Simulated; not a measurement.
Varying the input for Rb

The reference input for the program (plane-wave DFT with PAW):

```yaml
crystal:
  lattice:
    - [2.5376398721, 1.4651070633, 12.68890181]
    - [-2.5376398721, 1.4651070633, 12.68890181]
    - [0.0, -2.9302141265, 12.68890181]
  atoms:
    - { symbol: Rb, position: [0.0, 0.0, 0.0] }
    - { symbol: Rb, position: [0.77762239, 0.77762239, 0.77762239] }
    - { symbol: Rb, position: [0.22237761, 0.22237761, 0.22237761] }
basis:
  ecutwfc: 420
kpoints:
  mp_grid: { grid: [3, 3, 3] }
hamiltonian:
  xc: pbe
scf:
  occupations: { method: gaussian, width: 0.1 }
output:
  forces: true
  stress: true
  eigenvalues: true
```

Command:

```bash
dft run input.yaml --threads 1 --pin off --max-ram 1331MiB --backend cpu --events-out ev --progress --plain --runs-dir out
```

The run converges in 7 SCF iterations on 6 irreducible k-points: pressure -0.13 GPa, largest force 0.003 eV/Å, no gap.

Settings here are deliberately varied, not converged. Each trial's input is given as a difference from the reference's; energies are extrapolated to zero smearing where there is one, and pressure is positive in compression. Charged cells sit in a uniform background, and their pressures hang on that convention.

Trial 1:

```diff
 crystal:
   atoms:
-    - { symbol: Rb, position: [0.0, 0.0, 0.0] }
+    - { symbol: Rb, position: [0.0131348378, 0.0131348378, 0.0131348378] }
 basis:
-  ecutwfc: 420
+  ecutwfc: 220
 kpoints:
-  mp_grid: { grid: [3, 3, 3] }
+  mp_grid: { kspacing: 0.67 }
 scf:
-  occupations: { method: gaussian, width: 0.1 }
+  occupations: { method: fixed }
+  max_iter: 80
+  convergence: { dr2_threshold: "1e-11 eV" }
 output:
+  dos: { method: smearing }
```

The program refuses the input:

```text
Error: inconsistent input (scf.occupations.method, magnetization): a σ = 0 step fill (method: fixed, or a smearing width below the step floor) cannot realise an odd electron count (27) without a locked total moment — the per-k integer fill puts the same N_el/2 bands in each spin channel …
```

Next try, with these keys changed back:

```diff
 scf:
-  occupations: { method: fixed }
+  occupations: { method: gaussian, width: 0.1 }
```

The run converges in 10 SCF iterations on 6 irreducible k-points: energy 55.1 meV per atom above the reference, pressure -0.07 GPa (unreliable at so low a cutoff), largest force 0.171 eV/Å (unreliable too), no gap. It warns that the cutoff lies under the recommended one, 420 eV for these potentials.

Trial 2 (volume scaled):

```diff
 crystal:
   lattice:
-    - [2.5376398721, 1.4651070633, 12.68890181]
-    - [-2.5376398721, 1.4651070633, 12.68890181]
-    - [0.0, -2.9302141265, 12.68890181]
+    - [2.5007328669, 1.4437987939, 12.5043565678]
+    - [-2.5007328669, 1.4437987939, 12.5043565678]
+    - [0.0, -2.8875975878, 12.5043565678]
-basis:
-  ecutwfc: 420
+basis: {}
 kpoints:
-  mp_grid: { grid: [3, 3, 3] }
+  mp_grid: { kspacing: 1.3 }
 hamiltonian:
-  xc: pbe
+  xc: revpbe
 scf:
-  occupations: { method: gaussian, width: 0.1 }
+  occupations: { method: cold }
+  mixing:
+    algorithm: msr1
+    beta: 0.13
+    preconditioner: kerker_dos
+    q_tf: 1.6
+  max_iter: 91
```

The run converges in 10 SCF iterations on 4 irreducible k-points: pressure 0.30 GPa, largest force 0.012 eV/Å, no gap. Forces of revPBE on these PAW sets can be off by 10 %.

Trial 3:

```diff
 kpoints:
-  mp_grid: { grid: [3, 3, 3] }
+  mp_grid: { kspacing: 0.92 }
 hamiltonian:
+  dispersion: true
 scf:
-  occupations: { method: gaussian, width: 0.1 }
+  occupations: { method: gaussian, width: 0.012 }
+  mixing: { algorithm: msr1, ndim: 12, preconditioner: none }
+  max_iter: 63
```

The program refuses the input:

```text
Error: YAML parse error: error: line 16 column 15: hamiltonian.dispersion: expected `none`, `rvv10`, `d3bj`, `d3bjatm`, `d4` or a map `{method: …, s8: …, a1: …, a2_bohr: …}` (numbers without units, a2 in bohr) or `{method: …, functional: …}`, got a boolean
```

Next try, with these keys changed back:

```diff
 hamiltonian:
-  dispersion: true
```

The run converges in 13 SCF iterations on 4 irreducible k-points: energy 264 meV per atom above the reference, pressure -0.02 GPa, largest force 0.033 eV/Å, no gap.

Trial 4:

```diff
 scf:
-  occupations: { method: gaussian, width: 0.1 }
+  occupations: { method: methfessel_paxton, width: 0.023 }
```

The run converges in 7 SCF iterations on 6 irreducible k-points: energy 2.16 meV per atom above the reference, pressure -0.13 GPa, largest force 0.003 eV/Å, no gap.

Trial 5:

```diff
+total_charge: 2
 kpoints:
-  mp_grid: { grid: [3, 3, 3] }
+  mp_grid: { kspacing: 1.1 }
 scf:
-  occupations: { method: gaussian, width: 0.1 }
+  occupations: { method: fermi_dirac, width: 0.0013 }
+  n_extra_bands: 2
```

The run converges in 15 SCF iterations on 4 irreducible k-points: pressure 1.17 GPa (with the neutralising background of the charged cell), largest force 0.048 eV/Å, no gap.

Trial 6:

```diff
 scf:
+  n_extra_bands: 0
+  max_iter: 68
```

The program refuses the input:

```text
Error: inconsistent input (scf.n_extra_bands, scf.occupations.method): n_bands = 14 leaves no empty band above the 14 bands per channel that the deck's 27 electrons occupy, and the occupations search for the Fermi level (a smearing at a finite width, or tetrahedra): a level found among occupied bands alone can fill a metal as an insulator …
```

Trial 7:

```diff
 basis:
-  ecutwfc: 420
+  ecutwfc: "15 Ha"
 kpoints:
-  mp_grid: { grid: [3, 3, 3] }
+  mp_grid: { kspacing: 0.83 }
 scf:
-  occupations: { method: gaussian, width: 0.1 }
+  occupations: { method: gaussian, width: 0.01 }
```

The run converges in 10 SCF iterations on 4 irreducible k-points: energy 264 meV per atom above the reference, pressure -0.02 GPa, largest force 0.034 eV/Å, no gap. It warns that the cutoff lies under the recommended one, 420 eV for these potentials.

Trial 8:

```diff
 hamiltonian:
-  xc: pbe
+  xc: lda
 scf:
+  max_iter: 100
+magnetization:
+  magnetic_field: [0, 0, 5]
```

The program refuses the input:

```text
Error: inconsistent input (magnetization.spin_polarized): false but per-atom `spin:`, `per_species`, `initial_magnetization`, `magnetic_field`, or `spin_locking` is set
```

Next try, with these keys changed back:

```diff
-magnetization:
-  magnetic_field: [0, 0, 5]
```

The run converges in 7 SCF iterations on 6 irreducible k-points: pressure -0.53 GPa, largest force 0.002 eV/Å, no gap.